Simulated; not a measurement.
**AlPd: single points about a listed cell**

A set of self-consistent runs on AlPd under moves of single atoms, distortions along a subgroup's directions, to map its energy surface near the listed cell.

Method: DFT PBEsol, scalar-relativistic, plane waves, PAW.

## Step 1: The system as given

Symmetry: Pm-3m, No. 221, cubic system. The conventional cell has a = 3.051 Å, b = 3.051 Å, c = 3.051 Å, α = 90.00°, β = 90.00°, γ = 90.00°. Al (site symmetry m-3m) has 8 Pd at 2.64 Å as nearest neighbours. Pd (site symmetry m-3m) has 8 Al at 2.64 Å as nearest neighbours.

Structure file:

```
Al Pd
1.0
     3.05053    0.00000    0.00000
     0.00000    3.05053    0.00000
     0.00000    0.00000    3.05053
Al Pd
1 1
Direct
  0.00000 0.00000 0.00000
  0.50000 0.50000 0.50000
```

The structure comes from the Materials Project (structure only).

## Step 2: Strain and moves within the space group

What differs from the listed cell: strain xx, yy, zz, yz, xz, xy = -0.3, -0.3, -0.3, +0.0, +0.0, +0.0 %.

input.yaml

```yaml
crystal:
  lattice:
    - [3.0403977354, 0.0, 0.0]
    - [0.0, 3.0403977354, 0.0]
    - [0.0, 0.0, 3.0403977354]
  atoms:
    - { symbol: Al, position: [0.0, 0.0, 0.0] }
    - { symbol: Pd, position: [0.5, 0.5, 0.5] }
basis:
  ecutwfc: 420
kpoints:
  mp_grid: { grid: [14, 14, 14] }
hamiltonian:
  xc: pbesol
scf:
  occupations: { method: gaussian, width: 0.1 }
output:
  forces: true
  stress: true
  eigenvalues: true
```

The program printed, cut to the lines that bear on the results:

```text
Warning: RAYON_NUM_THREADS=1 ignored (pool sized by the plan → 1); use --threads N
[...]
Pseudopotentials: kind: paw
Pseudopotential: Al, paw, valence charge 3, recommended cutoff 420 eV (normal), Al.paw
Pseudopotential: Pd, paw, valence charge 18, recommended cutoff 420 eV (normal), Pd.paw
Functional definition: PBEsol
[...]
Crystal: 2 atoms, lattice volume = 28.105 Å³
Basis set: ecut = 420 eV, 515 PW (Γ), exchange–correlation on 48×48×48 points (8 copies of the dense FFT grid, shifted against one another)
Bands: 15, of which v1, the nominal top of the filled ones, is band 11 counted from 1 (10 counted from 0)
Symmetry: 48 space group operations
Space group: Pm-3m (ITA 221), of the structure as read, at distance tolerance 3.0e-5 Å
k-points: 120 of 2744
[...]
SCF iter   1: F=—  HF=-7432.990240 eV  |F-HF|=—  |Δ(HF+E_count)|=         —  Δρ=6.08e-3  dr2=9.08e-3  ethr=1.77e-3  ⟨swp⟩=5.3  Hψ=9540  notcnv=0
[...]
SCF iter   6: F=-7432.988230 eV  HF=-7432.988230 eV  |F-HF|=1.82e-12  |Δ(HF+E_count)|=  1.96e-10  Δρ=9.70e-8  dr2=6.63e-13  ethr=1.05e-11  ⟨swp⟩=2.6  Hψ=6002  notcnv=0
[...]
SCF converged after 6 iterations
Free energy (F): -7432.988230 eV
[...]
E sigma→0 (E₀):  -7432.986195 eV
Entropy (-TS):   -0.004070 eV (-2.035 meV/atom)
Fermi energy:    15.825160 eV
[...]
--- Forces (eV/Å), atoms counted from 1 ---
  atom   1  Al     0.00000000    -0.00000000     0.00000000
  atom   2  Pd     0.00000000     0.00000000    -0.00000000
[...]
--- Stress (GPa, compression-positive) ---
        0.366096       0.000000       0.000000
        0.000000       0.366096       0.000000
       -0.000000       0.000000       0.366096
  P = ⅓ Tr σ = 0.3661 GPa (3.661 kbar)
--- Band table (eV; the first three rows and the last of 120) ---
  k-point 0: bands = ["-69.3251", "-35.0566", "-35.0566", "-35.0566", "5.1764", "10.5939", "10.5939", "13.0140", "13.0140", "13.0140", "20.3867", "20.3867", "20.3867", "24.4783", "24.4783"]
[...]
```

It took 1.5 s on 1 thread of an x86-64 CPU, shared host; peak memory 0.39 GiB.

## Step 3: Strain and moves within the space group

Against the listed cell: strain xx, yy, zz, yz, xz, xy = +2.2, +2.2, +2.2, +0.0, +0.0, +0.0 %.

Changes to input.yaml since step 2:

```diff
@@ -2,5 +2,5 @@
   lattice:
-    - [3.0403977354, 0.0, 0.0]
-    - [0.0, 3.0403977354, 0.0]
-    - [0.0, 0.0, 3.0403977354]
+    - [3.1165693566, 0.0, 0.0]
+    - [0.0, 3.1165693566, 0.0]
+    - [0.0, 0.0, 3.1165693566]
   atoms:
```

The program printed, cut to the lines that bear on the results:

```text
Warning: RAYON_NUM_THREADS=1 ignored (pool sized by the plan → 1); use --threads N
[...]
[... 4 set-up lines as earlier in the session ...]
[...]
Crystal: 2 atoms, lattice volume = 30.271 Å³
Basis set: ecut = 420 eV, 619 PW (Γ), exchange–correlation on 48×48×48 points (8 copies of the dense FFT grid, shifted against one another)
Bands: 15, of which v1, the nominal top of the filled ones, is band 11 counted from 1 (10 counted from 0)
[... 1 set-up line as earlier in the session ...]
Space group: Pm-3m (ITA 221), of the structure as read, at distance tolerance 3.1e-5 Å
k-points: 120 of 2744
[...]
SCF iter   1: F=—  HF=-7432.916984 eV  |F-HF|=—  |Δ(HF+E_count)|=         —  Δρ=5.88e-3  dr2=9.17e-3  ethr=1.77e-3  ⟨swp⟩=5.3  Hψ=9426  notcnv=0
[...]
SCF iter   6: F=-7432.915111 eV  HF=-7432.915111 eV  |F-HF|=2.73e-12  |Δ(HF+E_count)|=  2.89e-10  Δρ=1.07e-7  dr2=1.29e-12  ethr=3.95e-12  ⟨swp⟩=2.2  Hψ=5779  notcnv=0
[...]
SCF converged after 6 iterations
Free energy (F): -7432.915111 eV
[...]
E sigma→0 (E₀):  -7432.913141 eV
Entropy (-TS):   -0.003940 eV (-1.970 meV/atom)
Fermi energy:    14.383430 eV
[...]
--- Forces (eV/Å), atoms counted from 1 ---
  atom   1  Al    -0.00000000     0.00000000    -0.00000000
  atom   2  Pd     0.00000000    -0.00000000    -0.00000000
[...]
--- Stress (GPa, compression-positive) ---
      -10.397081       0.000000       0.000000
        0.000000     -10.397081       0.000000
        0.000000       0.000000     -10.397081
  P = ⅓ Tr σ = -10.3971 GPa (-103.971 kbar)
--- Band table (eV; the first three rows and the last of 120) ---
  k-point 0: bands = ["-70.5206", "-36.2534", "-36.2534", "-36.2534", "4.3066", "9.6461", "9.6461", "11.7778", "11.7778", "11.7778", "18.7514", "18.7514", "18.7514", "22.7817", "22.7817"]
[...]
```

It took 1.6 s on 1 thread of an x86-64 CPU, shared host; peak memory 0.39 GiB.

## Step 4: A single atom displaced

What differs from the listed cell: atom 2 (Pd) moved by 0.15 Å.

input.yaml

```yaml
crystal:
  lattice:
    - [3.05052548, 0.0, 0.0]
    - [0.0, 3.05052548, 0.0]
    - [0.0, 0.0, 3.05052548]
  atoms:
    - { symbol: Al, position: [0.0, 0.0, 0.0] }
    - { symbol: Pd, position: [0.5372788232, 0.4683005434, 0.4951811581] }
basis:
  ecutwfc: 420
kpoints:
  mp_grid: { grid: [12, 12, 12] }
hamiltonian:
  xc: pbesol
scf:
  occupations: { method: gaussian, width: 0.1 }
output:
  forces: true
  stress: true
  eigenvalues: true
```

The program printed, cut to the lines that bear on the results:

```text
Warning: RAYON_NUM_THREADS=1 ignored (pool sized by the plan → 1); use --threads N
[...]
[... 4 set-up lines as earlier in the session ...]
[...]
Crystal: 2 atoms, lattice volume = 28.387 Å³
Basis set: ecut = 420 eV, 515 PW (Γ), exchange–correlation on 48×48×48 points (8 copies of the dense FFT grid, shifted against one another)
Bands: 15, of which v1, the nominal top of the filled ones, is band 11 counted from 1 (10 counted from 0)
Symmetry: 1 space group operations
Space group: P1 (ITA 1), of the structure as read, at distance tolerance 3.1e-5 Å
k-points: 868 of 1728 (time reversal used)
[...]
SCF iter   1: F=—  HF=-7432.940817 eV  |F-HF|=—  |Δ(HF+E_count)|=         —  Δρ=6.10e-3  dr2=9.18e-3  ethr=1.77e-3  ⟨swp⟩=5.2  Hψ=69593  notcnv=0
[...]
SCF iter   6: F=-7432.938852 eV  HF=-7432.938852 eV  |F-HF|=1.61e-10  |Δ(HF+E_count)|=   3.80e-9  Δρ=1.69e-6  dr2=4.65e-10  ethr=1.41e-10  ⟨swp⟩=3.0  Hψ=44592  notcnv=0
[...]
SCF converged after 6 iterations
Free energy (F): -7432.938852 eV
[...]
E sigma→0 (E₀):  -7432.937097 eV
Entropy (-TS):   -0.003511 eV (-1.756 meV/atom)
Fermi energy:    15.676714 eV
[...]
--- Forces (eV/Å), atoms counted from 1 ---
  atom   1  Al     0.51037590    -0.43946646    -0.06907737
  atom   2  Pd    -0.51036419     0.43945649     0.06907599
[...]
--- Stress (GPa, compression-positive) ---
       -0.254673      -1.228228      -0.193129
       -1.228228      -0.109881       0.166388
       -0.193129       0.166388       0.289213
  P = ⅓ Tr σ = -0.0251 GPa (-0.251 kbar)
--- Band table (eV; the first three rows and the last of 868) ---
  k-point 0: bands = ["-69.5076", "-35.2454", "-35.2433", "-35.2337", "5.0583", "10.4270", "10.4362", "12.7876", "12.8234", "12.8319", "20.1759", "20.1775", "20.2179", "24.2509", "24.2722"]
[...]
```

It took 17 s on 1 thread of an x86-64 CPU, shared host; peak memory 0.72 GiB.

## Step 5: Results

```
step                                     case  energy (meV/atom)  pressure (GPa)  largest force (eV/Å)  gap on the mesh (eV)
   2  strain and moves within the space group               +0.0             0.4                  0.00                  0.00
   3  strain and moves within the space group              +36.5           -10.4                  0.00                  0.00
   4                  a single atom displaced             +24.5*             0.0                  0.68                  0.00
```

Energies are counted from step 2, with the smearing taken to zero; a star marks another k mesh, which blurs the difference by a few meV. A gap of 0.00 means a metal on the mesh.

In words: The distorted cells of the listed formula and level are metallic on the mesh.
